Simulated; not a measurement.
BaSO4 under changes of volume

One of the cells (16.868 Å³/atom); the others are scaled copies at fixed shape and fractional positions:

```
Ba S O
1.0
     0.00000    3.69878    3.69878
     3.69878    0.00000    3.69878
     3.69878    3.69878    0.00000
Ba S O
1 1 4
Direct
  0.50000 0.50000 0.50000
  0.00000 0.00000 0.00000
  0.88361 0.88361 0.88361
  0.34916 0.88361 0.88361
  0.88361 0.88361 0.34916
  0.88361 0.34916 0.88361
```

The cell comes from a database or a generator and needn't be the stable form of this composition.

| Property | Result |
| --- | --- |
| Program | unnamed code |
| Functional | PBE |
| Potentials or basis | built-in PAW |
| Cutoff | 420 eV (not typed: the program's choice for these potentials) |
| k mesh | 6 × 6 × 6 |
| Occupations | fermi-dirac, width 0.05 eV |
| Spin | no spin polarisation |

```tsv
volume (Å³/atom)	energy over the lowest point (meV/atom)	pressure (GPa)	gap on the mesh (eV)	largest force (eV/Å)
15.856	25.03	7.9	4.64	1.793
16.193	11.37	5.1	4.59	1.222
16.530	?	?	?	?
16.868	0.00	0.4	4.49	0.212
17.205	1.22	-1.5	4.43	0.235
17.542	6.37	-3.3	4.37	0.647
17.880	14.95	-4.9	4.32	1.027
```

Q: What does the run at 16.530 Å³/atom give?

A: Energy over the lowest point 3.25 meV/atom; pressure 2.7 GPa; gap on the mesh 4.54 eV; largest force 0.697 eV/Å.

Worked out: A Birch-Murnaghan fit of order 3 (a polynomial in V^(-2/3)) to the other rows has its minimum at 16.94 Å³/atom with B0 = V·E''(V) = 102 GPa and B' = 4.9 at fixed shape and positions, which overstates the stiffness. It gives 3.22 meV/atom at 16.530 Å³/atom, against the run's 3.25, and -dE/dV = 2.6 GPa, against 2.7. A parabola through the other rows of the gap, of slope -2.57 eV per unit of ln V there, gives 4.54 eV, against the run's 4.54.

Energies are extrapolated to zero smearing.

Caveats: spin-orbit coupling is left out, which moves the levels of the heavy elements; forces of over 1 eV/Å show positions far from the minimum, so gaps and moduli don't describe the material at rest (some runs).

A mesh can miss the band edges.

Timing: 7 timed runs behind this (PBE single point; inputs of 6 atoms) took 1.9 to 3 s of wall time each (median 1.9 s), on 2 threads of AMD EPYC 7R43 (Zen 3). Launch command: `dft run input.yaml --threads 2 --pin off --max-ram 5120MiB --backend cpu --events-out ev --progress --plain --runs-dir out`. The hosts were shared with other jobs. The program was a development build.
